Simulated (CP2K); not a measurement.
# GaAs (F-43m) in CP2K: notebook

The runs below take GaAs through single point, with PBE+D3, PBE+D3(BJ), PBE+D4, PBE+rVV10, PBE+D3(BJ)+ATM.

Program: CP2K 2026.2. These are calculated values, not measurements. Logs are shortened: lines on timing, memory, paths and dates and some standing lists are left out, and cuts for length are marked.

**Experimental background.**

From “Evidence of valence band perturbations in GaAsN/GaAs(001): A combined variable-angle spectroscopic ellipsometry and modulated photoreflectance investigation”, 2008, arxiv:0805.2212, for a bulk crystal of GaAs at 300 K: band gap 1.418 ± 0.005 eV (direct); band gap 1.412 ± 0.01 eV (direct).

The runs below are set against these values where they give the same quantity.

## (1) Starting point

Symmetry: F-43m, No. 216, cubic system. The conventional cell has a = 5.654 Å, b = 5.654 Å, c = 5.654 Å, α = 90.00°, β = 90.00°, γ = 90.00°. Around As (site symmetry -43m) lie 4 Ga at 2.45 Å. Ga (site symmetry -43m) has 4 As at 2.45 Å as nearest neighbours.

## (2) Single point, PBE+D3

gaas_scf.inp reads:

```
&GLOBAL
  PROJECT gaas_scf
  RUN_TYPE ENERGY_FORCE
  PRINT_LEVEL LOW
&END GLOBAL
&FORCE_EVAL
  METHOD QS
  STRESS_TENSOR ANALYTICAL
  &DFT
    BASIS_SET_FILE_NAME BASIS_MOLOPT_UZH
    POTENTIAL_FILE_NAME POTENTIAL_UZH
    &MGRID
      CUTOFF 450
      REL_CUTOFF 60
      NGRIDS 5
    &END MGRID
    &QS
      METHOD GPW
      EPS_DEFAULT 1.0E-10
    &END QS
    &KPOINTS
      SCHEME MONKHORST-PACK 8 8 8
      GAMMA_CENTERED T
      SYMMETRY T
      SYMMETRY_BACKEND SPGLIB
    &END KPOINTS
    &SCF
      SCF_GUESS ATOMIC
      EPS_SCF 1.0E-6
      MAX_SCF 100
      ADDED_MOS 10
      CHOLESKY OFF
      EPS_EIGVAL 1.0E-7
      &DIAGONALIZATION ON
        ALGORITHM STANDARD
      &END DIAGONALIZATION
      &MIXING ON
        METHOD BROYDEN_MIXING
        ALPHA 0.4
        BETA 1.5
        NBUFFER 8
      &END MIXING
      &SMEAR ON
        METHOD FERMI_DIRAC
        ELECTRONIC_TEMPERATURE 580.23
      &END SMEAR
    &END SCF
    &XC
      &XC_FUNCTIONAL
        &GGA_X_PBE
        &END GGA_X_PBE
        &GGA_C_PBE
        &END GGA_C_PBE
      &END XC_FUNCTIONAL
      &VDW_POTENTIAL
        POTENTIAL_TYPE PAIR_POTENTIAL
        &PAIR_POTENTIAL
          TYPE DFTD3
          REFERENCE_FUNCTIONAL PBE
          PARAMETER_FILE_NAME dftd3.dat
          R_CUTOFF 20
        &END PAIR_POTENTIAL
      &END VDW_POTENTIAL
    &END XC
    &PRINT
      &KPOINTS ON
      &END KPOINTS
      &MULLIKEN ON
      &END MULLIKEN
      &MO ON
        ENERGIES T
        OCCUPATION_NUMBERS T
        &EACH
          QS_SCF 0
        &END EACH
        ADD_LAST NUMERIC
      &END MO
      &LOWDIN ON
      &END LOWDIN
      &HIRSHFELD ON
        SHAPE_FUNCTION DENSITY
      &END HIRSHFELD
    &END PRINT
  &END DFT
  &SUBSYS
    &CELL
      A 3.9977696088 0.0000000000 0.0000000000
      B 1.9988848044 3.4621700397 0.0000000000
      C 1.9988848044 1.1540566799 3.2641652169
      PERIODIC XYZ
    &END CELL
    &COORD
      SCALED
      As  0.7500000000 0.7500000000 0.7500000000
      Ga  0.0000000000 0.0000000000 0.0000000000
    &END COORD
    &KIND As
      BASIS_SET TZVP-MOLOPT-PBE-GTH-q5
      POTENTIAL GTH-PBE-q5
    &END KIND
    &KIND Ga
      BASIS_SET TZVP-MOLOPT-PBE-GTH-q13
      POTENTIAL GTH-PBE-q13
    &END KIND
    &PRINT
      &ATOMIC_COORDINATES ON
      &END ATOMIC_COORDINATES
      &CELL ON
      &END CELL
    &END PRINT
  &END SUBSYS
  &PRINT
    &FORCES ON
    &END FORCES
    &STRESS_TENSOR ON
    &END STRESS_TENSOR
  &END PRINT
&END FORCE_EVAL
```

Potentials or basis: POTENTIAL_UZH As GTH-PBE-q5, Ga GTH-PBE-q13; TZVP-MOLOPT-PBE-GTH basis.

Command:

```bash
$ OMP_NUM_THREADS=1 cp2k.psmp -i gaas_scf.inp -o gaas_scf.out
```

gaas_scf.out:

```text

 CP2K| version string:                                       CP2K version 2026.2
 CP2K| Input file name                                              gaas_scf.inp

 GLOBAL| Force Environment number                                              1
 GLOBAL| Basis set file name                                    BASIS_MOLOPT_UZH
 GLOBAL| Potential file name                                       POTENTIAL_UZH
 GLOBAL| MM Potential file name                                     MM_POTENTIAL
 GLOBAL| Coordinate file name                                      __STD_INPUT__
 GLOBAL| Method name                                                        CP2K
 GLOBAL| Project name                                                   gaas_scf
 GLOBAL| Run type                                                   ENERGY_FORCE
 GLOBAL| FFT library                                                       FFTW3
 GLOBAL| Diagonalization library                                       ScaLAPACK
 GLOBAL| Cholesky decomposition library                                ScaLAPACK
 GLOBAL| DGEMM library                                                      BLAS
 GLOBAL| Direct generalized diagonalization requested                          F
 GLOBAL| Matrix multiplication library                                 ScaLAPACK
 GLOBAL| Global print level                                                  LOW
 GLOBAL| Total number of message passing processes                             1
 GLOBAL| Number of threads for this process                                    1
 GLOBAL| CPU model name                                                  UNKNOWN

 CELL| Volume [angstrom^3]:                                            45.179174
 CELL| Vector a [angstrom]:       3.998     0.000     0.000   |a| =     3.997770
 CELL| Vector b [angstrom]:       1.999     3.462     0.000   |b| =     3.997770
 CELL| Vector c [angstrom]:       1.999     1.154     3.264   |c| =     3.997770
 CELL| Angle (b,c), alpha [degree]:                                    60.000000
 CELL| Angle (a,c), beta  [degree]:                                    60.000000
 CELL| Angle (a,b), gamma [degree]:                                    60.000000
 CELL| Numerically orthorhombic:                                              NO
 CELL| Periodicity                                                           XYZ

 CELL_REF| Volume [angstrom^3]:                                        45.179174
 CELL_REF| Vector a [angstrom     3.998     0.000     0.000   |a| =     3.997770
 CELL_REF| Vector b [angstrom     1.999     3.462     0.000   |b| =     3.997770
 CELL_REF| Vector c [angstrom     1.999     1.154     3.264   |c| =     3.997770
 CELL_REF| Angle (b,c), alpha [degree]:                                60.000000
 CELL_REF| Angle (a,c), beta  [degree]:                                60.000000
 CELL_REF| Angle (a,b), gamma [degree]:                                60.000000
 CELL_REF| Numerically orthorhombic:                                          NO
 CELL_REF| Periodicity                                                       XYZ

[... 9 lines left out ...]

  Total number of            - Atomic kinds:                                   2
                             - Atoms:                                          2
                             - Shell sets:                                     2
                             - Shells:                                        17
                             - Primitive Cartesian functions:                 10
                             - Cartesian basis functions:                     58
                             - Spherical basis functions:                     51

  Maximum angular momentum of the orbital basis functions:                     3

 MODULE QUICKSTEP: ATOMIC COORDINATES IN ANGSTROM

   Atom Kind Element         X             Y             Z       Z(eff)     Mass
      1    1 As   33      5.996654      3.462170      2.448124   5.0000  74.9216
      2    2 Ga   31      0.000000      0.000000      0.000000  13.0000  69.7230

 SCF PARAMETERS         Density guess:                                    ATOMIC
[... 9 lines left out ...]
                        --------------------------------------------------------
                        level_shift [a.u.]:                             0.000000
                        added MOs                                        10    0
                        --------------------------------------------------------
                        Mixing method:                            BROYDEN_MIXING
                                                charge density mixing in g-space
                        --------------------------------------------------------
                        Smear method:                                FERMI_DIRAC
                        Electronic temperature [K]:                        580.2
                        Electronic temperature [a.u.]:                  1.84E-03
                        Accuracy threshold:                             1.00E-10
[... 19 lines left out ...]
 BRILLOUIN|     4           0.01172       -0.37500       -0.37500        0.00000
 BRILLOUIN|     5           0.04688       -0.37500       -0.37500        0.12500
 BRILLOUIN|     6           0.02344       -0.37500       -0.37500        0.25000
[... 21 lines left out ...]
 BRILLOUIN|    28           0.00781        0.00000        0.00000        0.50000
 BRILLOUIN|    29           0.00586        0.00000        0.50000        0.50000
 *******************************************************************************

 Extrapolation method: initial_guess

 Number of electrons:                                                         18
 Number of occupied orbitals:                                                  9
 Number of molecular orbitals:                                                19

 Number of orbital functions:                                                 51
 Number of independent orbital functions:                                     51

 SCF WAVEFUNCTION OPTIMIZATION

  Step     Update method      Time    Convergence         Total energy    Change
  ------------------------------------------------------------------------------
     1 NoMix/Diag. 0.40E+00    2.8     0.98420378       -81.0628146740 -8.11E+01
     2 Broy./Diag. 0.40E+00    2.6     0.03211399       -80.9454112951  1.17E-01
     3 Broy./Diag. 0.40E+00    2.6     0.08949864       -80.8941518487  5.13E-02
     4 Broy./Diag. 0.40E+00    2.6     0.00975293       -80.9134492068 -1.93E-02
     5 Broy./Diag. 0.40E+00    2.6     0.00703581       -80.9379992425 -2.46E-02
     6 Broy./Diag. 0.40E+00    2.6     0.00314821       -80.9436296282 -5.63E-03
     7 Broy./Diag. 0.40E+00    2.6     0.00155834       -80.9445954450 -9.66E-04
     8 Broy./Diag. 0.40E+00    2.6     0.00040983       -80.9475035417 -2.91E-03
     9 Broy./Diag. 0.40E+00    2.6     0.00013372       -80.9484044735 -9.01E-04
    10 Broy./Diag. 0.40E+00    2.6     0.00000849       -80.9484097530 -5.28E-06
    11 Broy./Diag. 0.40E+00    2.6     0.00008727       -80.9483812479  2.85E-05
    12 Broy./Diag. 0.40E+00    2.6     0.00000633       -80.9483660267  1.52E-05
    13 Broy./Diag. 0.40E+00    2.6     0.00000368       -80.9483543041  1.17E-05
    14 Broy./Diag. 0.40E+00    2.6     0.00000086       -80.9483532601  1.04E-06

  *** SCF run converged in    14 steps ***

  Electronic density on regular grids:        -17.9999999662        0.0000000338
  Core density on regular grids:               17.9999999977       -0.0000000023
  Total charge density on r-space grids:        0.0000000315
  Total charge density g-space grids:           0.0000000315

  Overlap energy of the core charge distribution:               0.00000000546787
  Self energy of the core charge distribution:               -110.84104255844619
  Core Hamiltonian energy:                                     32.33843483983892
  Hartree energy:                                               9.38256967992928
  Exchange-correlation energy:                                -11.81187623051336
  Dispersion energy:                                           -0.01643773515004
  Electronic entropic energy:                                  -0.00000126118106
  Fermi energy:                                                 0.16772759227942

  Total energy:                                               -80.94835326007595
  Total energy (extrapolated to T->0):                        -80.94835262948541

 MO| EIGENVALUES AND OCCUPATION NUMBERS FOR K POINT 1
 MO|
 MO|  Index      Eigenvalue [a.u.]        Eigenvalue [eV]             Occupation
 MO|      1              -0.391031             -10.640487               2.000000
 MO|      2              -0.387953             -10.556727               2.000000
 MO|      3              -0.387953             -10.556727               2.000000
 MO|      4              -0.385583             -10.492251               2.000000
 MO|      5              -0.385583             -10.492250               2.000000
 MO|      6              -0.260266              -7.082188               2.000000
[... 344 lines left out ...]
 MO|     18               0.756405              20.582821               0.000000
 MO|     19               0.796818              21.682523               0.000000
 MO| Sum:                                                              18.000000
 MO| E(Fermi):            0.167728 a.u.          4.564100 eV
 MO| Band gap:            0.177510 a.u.          4.830282 eV

 [... the levels of further k-points ...]

 !-----------------------------------------------------------------------------!
                     Mulliken Population Analysis

 #  Atom  Element  Kind  Atomic population                           Net charge
       1     As       1          4.658651                              0.341349
       2     Ga       2         13.341349                             -0.341349
 # Total charge                             18.000000                 -0.000000

 !-----------------------------------------------------------------------------!

 !-----------------------------------------------------------------------------!
                           Hirshfeld Charges

  #Atom  Element  Kind  Ref Charge     Population                    Net charge
      1       As     1       5.000          5.132                        -0.132
      2       Ga     2      13.000         12.868                         0.132

  Total Charge                                                           -0.000
 !-----------------------------------------------------------------------------!

 LOWDIN POPULATION ANALYSIS

 #  Atom  Element  Kind  Atomic population                           Net charge
       1     As       1          4.012487                              0.987513
       2     Ga       2         13.987513                             -0.987513
 # Total charge                             18.000000                 -0.000000

 ENERGY| Total FORCE_EVAL ( QS ) energy [hartree]            -80.948352554374438

 FORCES| Atomic forces [hartree/bohr]
 FORCES|   Atom     x               y               z               |f|
 FORCES|      1 -5.30872096E-05 -3.06526408E-05 -2.16843574E-05   6.50234386E-05
 FORCES|      2 -4.52367347E-05 -2.61147126E-05 -1.84558855E-05   5.53981957E-05
 FORCES| Sum    -9.83239443E-05 -5.67673535E-05 -4.01402429E-05
 FORCES| Total atomic force                                       1.20421632E-04

 STRESS| Analytical stress tensor [bar]
 STRESS|                        x                   y                   z
 STRESS|      x        2.54436856869E+04   5.81023065223E+02   4.10476010883E+02
 STRESS|      y        5.81023065223E+02   2.47729909249E+04   2.37426168017E+02
 STRESS|      z        4.10476010883E+02   2.37426168017E+02   2.46056820263E+04
 STRESS| 1/3 Trace                                             2.49407862127E+04
 STRESS| Determinant                                           1.54955582274E+13

 STRESS| Eigenvectors and eigenvalues of the analytical stress tensor [bar]
 STRESS|                        1                   2                   3
 STRESS| Eigenvalues   2.44373295947E+04   2.44381756747E+04   2.59468533688E+04
 STRESS|      x          -0.328967727069     -0.474589542401      0.816422072699
 STRESS|      y           0.854217000468      0.219038368244      0.471524664624
 STRESS|      z          -0.402608433417      0.852518011235      0.333345901221
```

It took 44 s on 1 thread of Arm Neoverse V1, shared host; peak memory 0.32 GiB.

Results:

```
Free energy            : -2202.7167 eV
Pressure               : 2.5 GPa
Band gap on the k mesh : 0.48 eV, direct
Mulliken charges       : As +0.34; Ga -0.34 e
Hirshfeld charges      : As -0.13; Ga +0.13 e
```

Caveat: Mulliken charges move with the basis; the basis of atomic orbitals isn't converged, which shifts pressures, moduli and gaps; the run breaks the cell's symmetry a little.

(Part 1 of 3 ends here.)
